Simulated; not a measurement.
# Ti2Ag: the effect of functional

Ti2Ag, a slab with vacuum:

```xyz
6
Lattice="2.9453 0.0000 0.0000 0.0000 2.9453 0.0000 0.0000 0.0000 24.9678" Properties=species:S:1:pos:R:3 pbc="T T T"
Ti    0.0000    0.0000    7.5000
Ag    1.4727    1.4727    9.5279
Ti    0.0000    0.0000   11.5559
Ti    1.4727    1.4727   13.4120
Ag    0.0000    0.0000   15.4399
Ti    1.4727    1.4727   17.4678
```

The cell isn't the ideal one: the (0 0 1) slab of Ti2Ag, cut from the database cell, not relaxed.

Alike in all runs:

- Program: an electronic-structure code
- Task: projected density of states
- Potentials or basis: built-in PAW
- k mesh: 9 × 9 × 1
- Occupations: fermi-dirac, width 0.05 eV
- Spin: no spin polarisation

```csv
functional,cutoff,largest force (eV/Å),work function (eV)
LDA,420 eV (not typed: the program's choice for these potentials),0.61,4.17
PBE,420 eV (not typed: the program's choice for these potentials),0.13,3.91
PBEsol,420 eV (not typed: the program's choice for these potentials),0.39,3.98
RPBE,420 eV (not typed: the program's choice for these potentials),0.12,3.75
revPBE,420 eV (not typed: the program's choice for these potentials),0.12,3.76
BLYP,420 eV (not typed: the program's choice for these potentials),?,?
r2SCAN,500 eV (not typed: the program's choice for these potentials),0.20,3.89
```

Q: What does the run with functional BLYP give?

A: Largest force 0.19 eV/Å; work function 3.59 eV.

Caveats: the density of states is complete only up to the lowest level of the last band computed; the PAW data sets come from PBE, with cores solved anew for the run's functional, which leaves a small shift of forces and pressure (some runs).

Cost: 7 timed runs behind this (inputs of 6 atoms) took 17 to 34 s of wall time each (median 18 s), on 4 threads of Arm Neoverse V2. Launch command: `dft run input.yaml --threads 4 --pin off --max-ram 11264MiB --backend cpu --events-out ev --progress --plain --runs-dir out`. The hosts were shared with other jobs. The program was a development build.
